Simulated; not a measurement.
# A point defect in ZnS

These are results of DFT PBE, scalar-relativistic, plane waves, PAW, not measurements. (420 eV cutoff, 2×2×2 k-mesh, shifted by half a step, Gaussian smearing of 0.01 eV, collinear spin in charge +1, -1 alone)

Host crystal, relaxed:

```yaml
crystal:
  lattice:
    - [0.00000, 2.72115, 2.72115]
    - [2.72115, 0.00000, 2.72115]
    - [2.72115, 2.72115, 0.00000]
  atoms:
    - { symbol: Zn, position: [0.00000, 0.00000, 0.00000] }
    - { symbol: S, position: [0.25000, 0.25000, 0.25000] }
```

Supercell of 32 atoms, rows in host cell vectors: 1 1 -3; 1 1 1; 1 -3 1. Atoms relax at the host's cell, keeping the symmetry that the supercell leaves at the site. The cell is small, so energies carry finite-size errors of tenths of an eV. The host's Kohn–Sham gap is 2.02 eV. Atoms are taken from and returned to the elements' standard states. Charged cells are corrected for image charges with the computed static dielectric tensor (mean 9.4) and aligned with the host's potential at far atoms (alignment terms reach 0.19 eV; the program doubts the alignment in some charges, where it is up to 0.19 eV). No band-filling term is added, and the Fermi level counts from the host's valence band top.

The defect is a foreign atom on a Zn site at (0.000, 0.000, 0.000) of the host cell.

```json
{"charge": "+1", "E_f at the valence band top (eV)": "-0.62", "over the neutral state (eV)": "0.51", "moment (μB)": "1.00", "largest move (Å)": "0.08", "atoms near the site": "4 S at 2.44 Å"}
{"charge": "0", "E_f at the valence band top (eV)": "-1.13", "over the neutral state (eV)": "0.00", "moment (μB)": "0.00", "largest move (Å)": "0.08", "atoms near the site": "4 S at 2.44 Å"}
{"charge": "-1", "E_f at the valence band top (eV)": "2.27", "over the neutral state (eV)": "3.40", "moment (μB)": "0.50", "largest move (Å)": "0.07", "atoms near the site": "4 S at 2.43 Å"}
```

Among the charges computed the stable one is 0 at the valence band top and stays so across the gap. In charge +1, -1 the extra carrier would gain by moving to a band edge of the host, so it isn't bound in the gap. In charge +1, -1 the cell has partly filled bands: a level of the defect may be part filled, the carrier may sit in the host's bands, or levels may cross between the k points, so transitions that involve it are doubtful. Fractional moments come from partly filled bands of the small cell.

Which element is it? Judge by the nearest distance in charge 0 and covalent radii.
A. Mg
B. Ba
C. P
D. F
E. Ni

A. The nearest neighbour is S at 2.44 Å, and the summed covalent radii with S are 3.20 Å for Ba, 1.62 Å for F, 2.46 Å for Mg, 2.29 Å for Ni, 2.12 Å for P, so Mg fits best. Bonds can miss such sums by a tenth of an ångström or more.

Time and hardware: 7 of the runs behind this (inputs of 2 to 32 atoms) needed 5.3 to 87 s of wall time each (median 25 s), on 1 to 10 threads of Arm Neoverse V1 or Intel Xeon Platinum 8259CL (Skylake/Cascade Lake), where recorded. Among them: PBE single point, 16 s on 4 threads; PBE relaxation (3 runs), 51 to 87 s each on 4 threads. Launch command of the longest: `dft run input.yaml --threads 4 --pin off --max-ram 6144MiB --backend cpu --events-out ev --progress --plain --runs-dir out`. This isn't a like-for-like benchmark. Some machines were shared, and the program was a development build.
